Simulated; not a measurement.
## EuPtGe₃

**The experiment.** The Crystallography Open Database holds a measured cell of tetragonal EuPtGe3 (space group I4mm) at 293 K (2006): a, c = 4.463, 10.062 Å, 20.05 Å³/atom.

Level of theory: DFT, PBE+U (U_eff = 6 eV on Eu 4f), scalar-relativistic, collinear spin; plane waves to 420 eV with PAW datasets, 8×8×8 k-mesh, Gaussian smearing of 0.05 eV. The datasets are the program's generated set soft_2.

```cif
data_structure
_symmetry_space_group_name_H-M 'I4mm'
_symmetry_Int_Tables_number 107
_cell_length_a 4.5281
_cell_length_b 4.5281
_cell_length_c 10.1843
_cell_angle_alpha 90.000
_cell_angle_beta 90.000
_cell_angle_gamma 90.000
_cell_volume 208.81
loop_
_atom_site_label
_atom_site_type_symbol
_atom_site_symmetry_multiplicity
_atom_site_Wyckoff_symbol
_atom_site_fract_x
_atom_site_fract_y
_atom_site_fract_z
_atom_site_occupancy
Eu1 Eu 2 a 0.00000 0.00000 0.00010 1
Ge1 Ge 2 a 0.00000 0.00000 0.40402 1
Ge2 Ge 4 b 0.00000 0.50000 0.25715 1
Pt1 Pt 2 a 0.50000 0.50000 0.14735 1
```

The chain of runs began from a measured cell (COD), expanded in volume.

Magnetic state: ferromagnetic, site spin moments Eu 6.93 μB.

The cell above was scaled in volume, and shape and atoms were relaxed at each volume within its symmetry. Energies are counted from the cell above.

The cell is relaxed to zero pressure at this level.

```
V (Å³/atom)  ΔE (meV/atom)  P from the stress (GPa)
     19.733          17.87                     5.27
     20.046           9.16                     3.66
     20.464           2.20                     1.72
     20.881           0.00                    -0.01
     21.299           2.04                    -1.53
     21.717           7.83                    -2.88
     22.343          22.65                    -4.63
     22.969          43.74                    -6.09
```

**Question.** Do the energies and the pressures agree? Compare −ΔE/ΔV between neighbouring points (1 meV/Å³ = 0.1602 GPa) with the mean of their pressures.

**Answer.** 
```
interval (Å³/atom)  −ΔE/ΔV (GPa)  mean P (GPa)
    19.73 to 20.05           4.5           4.5
    20.05 to 20.46           2.7           2.7
    20.46 to 20.88           0.8           0.9
    20.88 to 21.30          -0.8          -0.8
    21.30 to 21.72          -2.2          -2.2
    21.72 to 22.34          -3.8          -3.8
    22.34 to 22.97          -5.4          -5.4
```
They differ by 0.03 GPa at most.

**Question.** What do the two routes give for V0, B0 and B0′?

**Answer.** A third-order Birch–Murnaghan fit of the energies: V0 = 20.88 Å³/atom, B0 = 81 GPa, B0′ = 5.0. A polynomial of P in ln V, with B = −dP/d ln V at P = 0: V0 = 20.88 Å³/atom, B0 = 81 GPa, B0′ = 5.0.

B0·V0 = 81.1 GPa × 20.88 Å³ = 10.56 eV/atom sets the scale: near the minimum ΔE ≈ ½ B0 V0 x², with x = V/V0 − 1, and a pressure of 0.8 GPa squeezes the volume by about 1 %. At the ends of the curve: x = −5.5 % predicts 16.0 meV/atom and the run gives 17.9; x = +10.0 % predicts 52.8 meV/atom and the run gives 43.7. Compression costs more and expansion less than the parabola says, since the crystal stiffens as it shrinks; B0′ measures that.

**Against experiment.** PBE+U gives 4.528, 10.184 Å and 20.88 Å³/atom, +4.2 % in volume (+1.4 % in length) from the database's cell. PBE tends to overestimate volumes, and a Hubbard U, which takes the open shell out of the bonding, usually adds to that. Spin–orbit coupling, left out, also moves the volume of such heavy elements' compounds.

These numbers lack spin–orbit coupling. The run wasn't fully tested for a lower electronic state. Site moments are of spin, integrated over atomic spheres. No antiparallel order was tried.

Cost: 8 of the runs behind this (inputs of 5 atoms) needed 93 s to 2.2 min of wall time each (median 1.9 min), on 4 threads of Arm Neoverse V2. Launch command: `dft run input.yaml --threads 4 --pin off --max-ram 7168MiB --backend cpu --events-out ev --progress --plain --runs-dir out`. The hosts were shared, and the program was a development build.
